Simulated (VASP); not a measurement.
Set up this calculation in VASP 6.6.1, as the native input.

```
Task                   : single point
Functional             : PBE
Dispersion             : D3(BJ)
Potentials or basis    : VASP PAW PBE potentials, release 64 (S, Sn_d)
Cutoff                 : 520 eV
k mesh                 : 9 × 9 × 1
Occupations            : gaussian, width 0.02 eV
Spin                   : no spin polarisation
Dipole correction      : yes
Further INCAR settings : ALGO = Normal; EDIFF = 1e-06; NBANDS = 20
```

The structure of SnS2 lies in POSCAR:

```
SnS2
1.0
    3.6686004725      0.0000000000      0.0000000000
   -1.8343002362      3.1771012055      0.0000000000
    0.0000000000      0.0000000000     31.9155374577
S Sn
2 1
Direct
    0.0000000000      0.0000000000      0.4536625580
    0.6666666667      0.3333333333      0.5463374420
    0.3333333333      0.6666666667      0.5000434188
```

The input as run:

INCAR

```
ALGO = Normal ; DIPOL = 0.5 0.5 0.500
EDIFF = 1E-6 ; ENCUT = 520
GGA = PE ; IDIPOL = 3
ISIF = 2 ; ISMEAR = 0
IVDW = 12 ; LASPH = T
LCHARG = F ; LDIPOL = T
LREAL = F ; LWAVE = F
NBANDS = 20 ; NELM = 100
PREC = Accurate ; SIGMA = 0.02
```

KPOINTS

```
k-points
0
Gamma
  9 9 1
```

Potentials or basis: VASP PAW PBE potentials, release 64 (S, Sn_d).

Command:

```bash
$ cat potpaw_PBE.64/S/POTCAR potpaw_PBE.64/Sn_d/POTCAR > POTCAR
$ mpirun -np 1 vasp_std > vasp.out
```

It gave:

```
Largest force              : 0.048 eV/Å
Band gap on the k mesh     : 1.65 eV, indirect (least direct gap 1.89 eV)
Dispersion energy per atom : -0.232 eV
```

Caveat: spin-orbit coupling is left out, which moves the levels of the heavy elements.

It took 81 s on 1 thread of AMD EPYC 9R45 96-Core Processor (Zen 5), on a shared host, peak memory 0.44 GiB.
